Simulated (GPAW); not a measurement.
Runs of GPAW 26.7.0 on VSe2. The structure is trigonal, space group P-3m1 (No. 164). Conventional cell: a = 3.355 Å, b = 3.355 Å, c = 6.134 Å, α = 90.00°, β = 90.00°, γ = 120.00°. Around Se (site symmetry 3m) lie 3 V at 2.47 Å. V (site symmetry -3m) has 6 Se at 2.47 Å as nearest neighbours. 

| task | level | potentials or basis | cell | k mesh | cutoff (eV) | maxiter | optimizer | fmax | max steps | mesh quality | gap on the mesh (eV) | pressure (GPa) | moment (μB) | relaxed volume (Å³/atom) | largest force (eV/Å) |
| --- | --- | --- | --- | --- | --- | --- | --- | --- | --- | --- | --- | --- | --- | --- | --- |
| relaxation of cell and atoms | LDA | the program's PAW data sets (release 1.2.1) made for this functional, pw | relaxed | 6 × 6 × 3 | 600 | 150 | BFGS | 0.02 eV/Å | 60 | coarse | none | 0.0 | 0.00 | (b) | - |
| single point | LDA | the program's PAW data sets (release 1.2.1) made for this functional, pw | as given | 7 × 7 × 4 | 450 | 120 | - | - | - | not flagged | none | -4.6 | 0.48 | - | 0.04 |
| relaxation of cell and atoms | PBEsol+D3 | PAW data sets generated in the run's folder for this functional, pw | relaxed | 6 × 6 × 3 | 600 | 150 | FIRE | 0.05 eV/Å | 40 | coarse | none | -0.4 | 0.38 | (a) | 0.04 |
| single point | PBEsol | PAW data sets generated in the run's folder for this functional, pw | as given | 7 × 7 × 4 | 450 | 120 | - | - | - | not flagged | none | -1.4 | 0.61 | - | 0.21 |

Alike in all rows: spin collinear, ferromagnetic start; smearing fermi-dirac 0.05 eV.

Problem. Fill in the values left out.

Solution. (a) 18.51; (b) 18.19.

Caveats: some runs use coarse meshes; each step starts from the last one's moments, so a moment once lost doesn't come back (some runs); the real-space grid changes only in steps as the cell moves (some runs); the cutoff is short for stress and forces, so pressures can be off by a GPa or more (some runs); this functional lacks dispersion, which binds the layers, so the pressure and a relaxed spacing across them are unreliable (some runs).

A k mesh can miss the band edges, and the runs leave out spin-orbit coupling on Se.

A gap of «none» marks a metal or a gap under the smearing width.

Not every run made on this cell is shown here.

Wall time of the runs with 3 atoms in the input: PBEsol single point, 45 s; LDA single point, 46 s; LDA cell relaxation, 6 min; PBEsol+D3 cell relaxation, 11 min. They ran on one thread of Arm Neoverse V1 or Arm Neoverse V2. Each time covers all that its run computed. The hosts were shared, so the times are rough.
